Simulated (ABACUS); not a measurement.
# ZrO2 (Pca2_1) in ABACUS: band structure with PBE

Aim: the band structure of ZrO2 with PBE.

Program: ABACUS 3.10.1. These are calculated values, not measurements. Logs are shortened: lines on timing, memory, paths and dates and some standing lists are left out, and cuts for length are marked.

## (1) Starting point

Symmetry: Pca2_1, No. 29, orthorhombic system. Conventional cell: a = 5.260 Å, b = 5.068 Å, c = 5.077 Å, α = 90.00°, β = 90.00°, γ = 90.00°. Zr (site symmetry 1) has 7 O at 2.05 to 2.26 Å as nearest neighbours. Around O (site symmetry 1) lie 4 Zr at 2.11 to 2.26 Å. Around O (site symmetry 1) lie 3 Zr at 2.05 to 2.15 Å.

Measurements of this composition are mostly on another form, of space group No. 14.

## (2) Band structure, PBE

INPUT reads:

```
INPUT_PARAMETERS
suffix              ZrO2
calculation         nscf
basis_type          pw
pseudo_dir          ./
symmetry            -1
dft_functional      pbe
ecutwfc             92.0
pseudo_rcut         7
nspin               1
nbands              64
ks_solver           dav
smearing_method     fd
smearing_sigma      0.00367493
scf_thr             1e-08
scf_nmax            100
mixing_type         broyden
mixing_beta         0.7
init_chg            file
pw_diag_thr         1e-07
out_band            1
kpar                4
```

STRU reads:

```
ATOMIC_SPECIES
Zr 91.2240 Zr.upf
O 15.9990 O.upf

LATTICE_CONSTANT
1.8897261246

LATTICE_VECTORS
5.2600000000 0.0000000000 0.0000000000
0.0000000000 5.0680000000 0.0000000000
0.0000000000 0.0000000000 5.0770000000

ATOMIC_POSITIONS
Direct

Zr
0.0
4
0.5300000000 0.7330000000 0.2500000000 1 1 1
0.4700000000 0.2670000000 0.7500000000 1 1 1
0.9700000000 0.7330000000 0.7500000000 1 1 1
0.0300000000 0.2670000000 0.2500000000 1 1 1

O
0.0
8
0.7290000000 0.4630000000 0.5000000000 1 1 1
0.2710000000 0.5370000000 0.0000000000 1 1 1
0.7710000000 0.4630000000 0.0000000000 1 1 1
0.2290000000 0.5370000000 0.5000000000 1 1 1
0.8610000000 0.9320000000 0.3940000000 1 1 1
0.1390000000 0.0680000000 0.8940000000 1 1 1
0.6390000000 0.9320000000 0.8940000000 1 1 1
0.3610000000 0.0680000000 0.3940000000 1 1 1
```

KPT reads:

```
K_POINTS
16
Line
0.00000000 0.00000000 0.00000000 6 // G
0.00000000 0.50000000 0.00000000 6 // X
0.00000000 0.50000000 0.50000000 6 // S
0.00000000 0.00000000 0.50000000 6 // Y
0.00000000 0.00000000 0.00000000 6 // G
0.50000000 0.00000000 0.00000000 6 // Z
0.50000000 0.50000000 0.00000000 6 // U
0.50000000 0.50000000 0.50000000 6 // R
0.50000000 0.00000000 0.50000000 6 // T
0.50000000 0.00000000 0.00000000 1 // Z
0.00000000 0.00000000 0.50000000 6 // Y
0.50000000 0.00000000 0.50000000 1 // T
0.50000000 0.50000000 0.00000000 6 // U
0.00000000 0.50000000 0.00000000 1 // X
0.00000000 0.50000000 0.50000000 6 // S
0.50000000 0.50000000 0.50000000 1 // R
```

Potentials or basis: unnamed-code NC PBE, plane waves.

Run with:

```bash
$ OMP_NUM_THREADS=1 mpirun -np 4 abacus > log
```

running log:

```text
[... set-up lines left out ...]
 PW ALGORITHM --------------- ION=   1  ELEC=   1--------------------------------

 k(1/76) Iter steps (avg)=13 threshold=1e-07

 k(2/76) Iter steps (avg)=13 threshold=1e-07

 k(3/76) Iter steps (avg)=17 threshold=1e-07
 k(4/76) Iter steps (avg)=14 threshold=1e-07
 k(5/76) Iter steps (avg)=14 threshold=1e-07
 k(6/76) Iter steps (avg)=14 threshold=1e-07
 k(7/76) Iter steps (avg)=15 threshold=1e-07
 k(8/76) Iter steps (avg)=15 threshold=1e-07
 k(9/76) Iter steps (avg)=14 threshold=1e-07
 k(10/76) Iter steps (avg)=14 threshold=1e-07
 k(11/76) Iter steps (avg)=16 threshold=1e-07
 k(12/76) Iter steps (avg)=16 threshold=1e-07

 k(13/76) Iter steps (avg)=15 threshold=1e-07
 k(14/76) Iter steps (avg)=15 threshold=1e-07
 k(15/76) Iter steps (avg)=15 threshold=1e-07
 k(16/76) Iter steps (avg)=14 threshold=1e-07
 k(17/76) Iter steps (avg)=14 threshold=1e-07
 k(18/76) Iter steps (avg)=14 threshold=1e-07
 k(19/76) Iter steps (avg)=14 threshold=1e-07
[... levels at 19 k points of this process ...]

 Density error is 0.00000000000
                          Error Threshold = 1.00000000000e-07
----------------------------------------------------------
     Energy           Rydberg                 eV
----------------------------------------------------------
 E_KohnSham     -679.3819750572      -9243.4659792719
 E_KS(sigma->0) -679.3819750572      -9243.4659792719
 E_Harris       -679.3819750572      -9243.4659792719
 E_band         -21.2559614929       -289.2021927725
 E_one_elec     -104.4259610934      -1420.7880899965
 E_Hartree      113.4949060831       1544.1774167044
 E_xc           -156.0800571400      -2123.5781212689
 E_Ewald        -532.3708629069      -7243.2771847110
 E_entropy(-TS) -0.0000000000        -0.0000000000
 E_descf        0.0000000000         0.0000000000
 E_exx          0.0000000000         0.0000000000
 E_Fermi        0.9412152039         12.8058898167
----------------------------------------------------------

 charge density convergence is achieved
 final etot is -9243.4659793 eV
 EFERMI = 12.805889817 eV

 STATE ENERGY(eV) AND OCCUPATIONS    NSPIN == 1
 1/19 kpoint (Cartesian) = 0.0000 0.0000 0.0000 (13587 pws)
       1       -36.2435      0.0263158
       2       -36.1815      0.0263158
       3       -36.1803      0.0263158
       4       -36.1764      0.0263158
       5       -14.8719      0.0263158
       6       -14.8630      0.0263158
[... 56 lines left out ...]
      63        18.6559    4.05178e-53
      64        19.0829    7.92707e-57

 2/19 kpoint (Cartesian) = 0.0000 0.016443 0.0000 (13597 pws)
       1       -36.2426      0.0263158
       2       -36.1814      0.0263158
       3       -36.1812      0.0263158
       4       -36.1765      0.0263158
       5       -14.8650      0.0263158
       6       -14.8529      0.0263158
[... 56 lines left out ...]
      63        18.6675    3.21183e-53
      64        19.1460    2.24312e-57

 3/19 kpoint (Cartesian) = 0.0000 0.032886 0.0000 (13625 pws)
       1       -36.2399      0.0263158
       2       -36.1839      0.0263158
       3       -36.1812      0.0263158
       4       -36.1767      0.0263158
       5       -14.8450      0.0263158
       6       -14.8231      0.0263158
[... 56 lines left out ...]
      63        18.6987    1.72318e-53
      64        19.2716    1.81705e-58

 4/19 kpoint (Cartesian) = 0.0000 0.049329 0.0000 (13617 pws)
       1       -36.2358      0.0263158
       2       -36.1881      0.0263158
       3       -36.1809      0.0263158
       4       -36.1769      0.0263158
       5       -14.8138      0.0263158
       6       -14.7873      0.0263158
[... 56 lines left out ...]
      63        18.7421    7.22210e-54
      64        19.2281    4.34042e-58

 5/19 kpoint (Cartesian) = 0.0000 0.065772 0.0000 (13581 pws)
       1       -36.2307      0.0263158
       2       -36.1931      0.0263158
       3       -36.1806      0.0263158
       4       -36.1773      0.0263158
       5       -14.7754      0.0263158
       6       -14.7475      0.0263158
[... 56 lines left out ...]
      63        18.8136    1.73016e-54
      64        19.2089    6.37569e-58

 6/19 kpoint (Cartesian) = 0.0000 0.082215 0.0000 (13610 pws)
       1       -36.2259      0.0263158
       2       -36.1979      0.0263158
       3       -36.1803      0.0263158
       4       -36.1775      0.0263158
       5       -14.7382      0.0263158
       6       -14.7095      0.0263158
[... 56 lines left out ...]
      63        18.9856    5.54348e-56
      64        19.2292    4.24405e-58

[... levels at 13 further k points ...]

 --------------------------------------------
 !FINAL_ETOT_IS -9243.465979271936 eV
 --------------------------------------------

 Output bands in file: OUT.ZrO2/BANDS_1.dat
```

Wall time 86 s (4 MPI ranks of Intel Xeon 6975P-C (Granite Rapids), shared host); peak memory 2.2 GiB.

Results:

| Item | Value |
| --- | --- |
| Band gap along the path | 3.88 eV, indirect (least direct gap 4.00 eV) |

Levels at the corners of the path, in eV from the Fermi level:
```csv
point,band 44,band 45,band 46,band 47,band 48,band 49,band 50,band 51,band 52,band 53
Γ,-2.36,-2.22,-1.73,-1.57,-1.43,2.97,3.01,3.21,3.52,3.55
X,-2.27,-2.19,-1.85,-1.61,-1.55,2.45,2.89,3.01,3.49,3.62
S,-2.90,-2.38,-2.38,-1.81,-1.81,2.55,2.55,2.84,2.84,3.83
Y,-2.31,-1.82,-1.82,-1.69,-1.69,2.63,2.63,3.11,3.11,4.00
Γ,-2.36,-2.22,-1.73,-1.57,-1.43,2.97,3.01,3.21,3.52,3.55
Z,-2.24,-2.11,-2.11,-1.87,-1.87,3.13,3.13,3.51,3.51,3.65
U,-2.43,-2.18,-2.18,-1.93,-1.93,2.79,2.79,3.04,3.04,3.54
R,-2.89,-2.27,-2.27,-2.27,-2.27,2.66,2.66,2.66,2.66,3.67
T,-2.81,-2.15,-2.15,-2.15,-2.15,3.09,3.09,3.09,3.09,4.00
Z,-2.24,-2.11,-2.11,-1.87,-1.87,3.13,3.13,3.51,3.51,3.65
Y,-2.31,-1.82,-1.82,-1.69,-1.69,2.63,2.63,3.11,3.11,4.00
T,-2.81,-2.15,-2.15,-2.15,-2.15,3.09,3.09,3.09,3.09,4.00
U,-2.43,-2.18,-2.18,-1.93,-1.93,2.79,2.79,3.04,3.04,3.54
X,-2.27,-2.19,-1.85,-1.61,-1.55,2.45,2.89,3.01,3.49,3.62
S,-2.90,-2.38,-2.38,-1.81,-1.81,2.55,2.55,2.84,2.84,3.83
R,-2.89,-2.27,-2.27,-2.27,-2.27,2.66,2.66,2.66,2.66,3.67
```

Caveat: the density is read from an earlier self-consistent run, whose mesh may be coarse.
